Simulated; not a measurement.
Band structure of GdTl₃

```yaml
crystal:
  lattice:
    - [4.69000, 0.00000, 0.00000]
    - [0.00000, 4.69000, 0.00000]
    - [0.00000, 0.00000, 4.69000]
  atoms:
    - { symbol: Gd, position: [0.00000, 0.00000, 0.00000] }
    - { symbol: Tl, position: [0.00000, 0.50000, 0.50000] }
    - { symbol: Tl, position: [0.50000, 0.00000, 0.50000] }
    - { symbol: Tl, position: [0.50000, 0.50000, 0.00000] }
```

Atoms are numbered in the order listed.

The conventional cell has a = 4.690 Å, b = 4.690 Å, c = 4.690 Å, α = 90.00°, β = 90.00°, γ = 90.00°. Gd (atom 1) has 12 Tl at 3.32 Å as nearest neighbours. Tl (atom 2) has 4 Gd at 3.32 Å and 8 Tl at 3.32 Å as nearest neighbours.

The cell is COD entry 1523857, as deposited and not checked against the literature; nothing was relaxed.

Where the f shell is localised, expect the real compound to differ from this run without U.

The magnetic state is the one reached from the start moments; no search over orders was made, so it needn't be the ground state.

Spin–orbit coupling is left out, though it moves levels of the heavy atoms by tenths of an eV or more.

Computed with an electronic-structure code, DFT, PBE, all-electron LAPW, scalar-relativistic.

The runs use a Γ-centred 9×9×9 k mesh, Fermi–Dirac smearing of 0.08 eV, basis error target 0.5 meV/atom, spin-polarised from start moments Gd1 7 μB, ending with a cell moment of 7.03 μB.

Points in fractions of the reciprocal vectors of this cell: Γ (0, 0, 0), X (0, 0.5, 0), M (0.5, 0.5, 0), R (0.5, 0.5, 0.5). The path joins them by straight lines in the order Γ–X–M–Γ–R–X–R–M; legs that retrace an earlier one aren't tabulated. Energies are in eV from the Fermi level.

Problem. Metal or insulator at this level of theory?

Solution. No gap opens: metallic or semimetallic.

Problem. Tabulate bands 71 to 76 of the spin-up channel, counted from the lowest band of the run, along the path.

Solution. 
| k (1/Å) | point | band 71 | band 72 | band 73 | band 74 | band 75 | band 76 |
| --- | --- | --- | --- | --- | --- | --- | --- |
| 0.00 | Γ | -1.25 | -1.25 | -1.25 | 2.20 | 2.20 | 2.20 |
| 0.17 |  | -1.23 | -1.23 | -0.81 | 1.77 | 1.98 | 1.98 |
| 0.33 |  | -1.22 | -1.22 | -0.05 | 0.52 | 1.78 | 1.78 |
| 0.50 |  | -1.25 | -1.25 | -0.43 | 0.70 | 1.88 | 1.88 |
| 0.67 | X | -1.28 | -1.28 | -0.82 | 1.12 | 2.03 | 2.03 |
| 0.84 |  | -1.17 | -1.08 | -0.66 | 0.69 | 1.09 | 1.99 |
| 1.00 |  | -2.02 | -0.86 | 0.33 | 0.34 | 0.77 | 2.10 |
| 1.17 |  | -3.06 | -0.49 | -0.14 | 1.03 | 1.45 | 2.23 |
| 1.34 | M | -3.55 | -0.30 | -0.30 | 1.18 | 2.29 | 2.37 |
| 1.58 |  | -2.63 | -0.57 | -0.06 | 0.38 | 1.92 | 1.93 |
| 1.81 |  | -0.97 | -0.97 | -0.82 | 0.59 | 1.46 | 2.30 |
| 2.05 |  | -1.38 | -1.19 | -0.14 | 1.02 | 1.53 | 2.37 |
| 2.29 | Γ | -1.25 | -1.25 | -1.25 | 2.20 | 2.20 | 2.20 |
| 2.58 |  | -2.05 | -0.16 | -0.16 | 0.96 | 0.96 | 2.50 |
| 2.87 |  | -2.88 | -0.78 | -0.78 | 1.30 | 1.96 | 1.96 |
| 3.16 |  | -2.83 | -1.72 | -1.72 | -1.39 | 2.81 | 2.81 |
| 3.45 | R | -3.26 | -2.05 | -2.05 | -2.05 | 2.48 | 2.86 |
| 3.68 |  | -2.56 | -2.22 | -1.94 | -1.46 | 2.62 | 2.93 |
| 3.92 |  | -1.95 | -1.78 | -1.62 | 0.36 | 2.10 | 2.11 |
| 4.16 |  | -1.48 | -1.13 | -0.30 | 0.08 | 1.65 | 2.20 |
| 4.39 | X | -1.28 | -1.28 | -0.82 | 1.12 | 2.03 | 2.03 |
| 5.34 | R | -3.26 | -2.05 | -2.05 | -2.05 | 2.48 | 2.86 |
| 5.51 |  | -2.73 | -2.35 | -1.83 | -1.83 | 2.65 | 2.76 |
| 5.68 |  | -2.92 | -1.53 | -1.28 | -1.28 | 2.55 | 2.55 |
| 5.84 |  | -3.38 | -0.63 | -0.63 | -0.02 | 2.36 | 2.42 |
| 6.01 | M | -3.55 | -0.30 | -0.30 | 1.18 | 2.29 | 2.37 |

The run behind this (4 atoms in its input) took 2.1 min of wall time on one thread (processor not recorded). The program was a development build.
